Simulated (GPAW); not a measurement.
Runs of GPAW 26.7.0 on CuI. The structure is hexagonal, space group P6_3mc (No. 186). The conventional cell has a = 4.310 Å, b = 4.310 Å, c = 7.090 Å, α = 90.00°, β = 90.00°, γ = 120.00°. Around I (site symmetry 3m) lie 4 Cu at 2.62 to 2.73 Å. Cu (site symmetry 3m) has 4 I at 2.62 to 2.73 Å as nearest neighbours. Measurements of this composition are mostly on another form, of space group No. 216.

```tsv
task	level	potentials or basis	k mesh	band path	band points	gap on the mesh (eV)	pressure (GPa)	largest force (eV/Å)
band structure	PBEsol	PAW data sets generated in the run's folder for this functional, pw	6 × 6 × 3	GMKGALHA,LM,KH	60	(a)	(c)	0.15
single point	TB-mBJ	GPAW PAW data sets for LDA (gpaw-data 1.2.1), pw	6 × 6 × 4	-	-	2.15	-	-
band structure	PBE	GPAW PAW data sets (gpaw-data 1.2.1), pw	6 × 6 × 3	GMKGALHA,LM,KH	60	1.12	0.1	0.16
band structure	r2SCAN	GPAW PAW data sets (gpaw-data 1.2.1), pw	6 × 6 × 3	GMKGALHA,LM,KH	60	(b)	-1.0	0.16
```

Alike in all rows: no spin polarisation; cell as given; cutoff (eV) 600; smearing fermi-dirac 0.05 eV.

Question: Fill in the values left out.

Answer: (a) 1.01; (b) 1.58; (c) -2.6.

Caveats: spin-orbit coupling is left out, which moves the levels of the heavy elements; with these Cu and Au data sets, volumes or pressures lay over 1.5 % or 2 GPa off other programs in two to four cells of ten (some runs); the PAW data sets were made with another functional, which shifts forces and pressure a little (some runs); a model potential gives levels but no total energy (some runs).

A k mesh can miss the band edges, and the runs leave out spin-orbit coupling on I.

Wall-clock times with 4 atoms in the input: PBEsol band structure, 5.1 min; PBE band structure, 5.5 min; TB-mBJ single point, 11 min; r2SCAN band structure, 15 min. They ran on one thread of AMD EPYC 7571. This isn't a like-for-like benchmark. The hosts were shared, so the times are rough.
